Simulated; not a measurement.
# LaGeIr with scf.mixing.preconditioner, hamiltonian.hubbard changed

Level of theory: PBE, no spin polarisation, scalar-relativistic; plane waves to 420 eV (PAW set soft_2), k-mesh 3×3×3. These are the settings of the reference run.

Cell:

```
cell
1.0
    -8.7540   -4.3770    0.0000
     4.3770   -8.7540    0.0000
     2.1885    6.5655    7.1898
Ge Ir La
10 10 10
Direct
  0.8657 0.5657 0.3314
  0.4657 0.7657 0.3314
  0.6657 0.1657 0.3314
  0.2657 0.3657 0.3314
  0.0657 0.9657 0.3314
  0.7157 0.5157 0.8314
  0.3157 0.7157 0.8314
  0.5157 0.1157 0.8314
  0.1157 0.3157 0.8314
  0.9157 0.9157 0.8314
  0.0374 0.7374 0.6749
  0.6374 0.9374 0.6749
  0.8374 0.3374 0.6749
  0.4374 0.5374 0.6749
  0.2374 0.1374 0.6749
  0.8874 0.6874 0.1749
  0.4874 0.8874 0.1749
  0.6874 0.2874 0.1749
  0.2874 0.4874 0.1749
  0.0874 0.0874 0.1749
  0.8449 0.9449 0.4897
  0.4449 0.1449 0.4897
  0.6449 0.5449 0.4897
  0.2449 0.7449 0.4897
  0.0449 0.3449 0.4897
  0.2949 0.0949 0.9897
  0.8949 0.2949 0.9897
  0.0949 0.6949 0.9897
  0.6949 0.8949 0.9897
  0.4949 0.4949 0.9897
```

The reference run of this cell is solved again as a single point with these keys changed:

| key | reference run | changed run |
| --- | --- | --- |
| scf.mixing.preconditioner | not typed | resta |
| hamiltonian.hubbard | not typed | {sites: [{species: Ir, l: d, u_eff: 5.0}], double_counting: amf} |

Task: How does the changed run end?

Result: 

| quantity | reference run | changed run |
| --- | --- | --- |
| pressure (GPa) | 0.0 | 0.1 |
| largest force (eV/Å) | 0.05 | 0.02 |
| gap on the mesh (eV) | 0.00 | 0.00 |

The Hamiltonian isn't the same, so energies aren't compared. It took 13 iterations.

Caveats: a single point, atoms not relaxed again; a change of U can also leave the f or d shell in another state.

Cost: 3 timed runs behind this (inputs of 6 to 30 atoms) needed 24 to 71 s of wall time each, on 8 threads of Arm Neoverse V1. Of these: PBE single point (30 atoms), 24 s; PBE cell relaxation (6 atoms), 71 s. Launch command: `dft run input.yaml --threads 8 --pin off --max-ram 14336MiB --backend cpu --events-out ev --progress --plain --runs-dir out`. Each time covers all that its run computed. The hosts were shared, so the times are rough. The program was a development build.
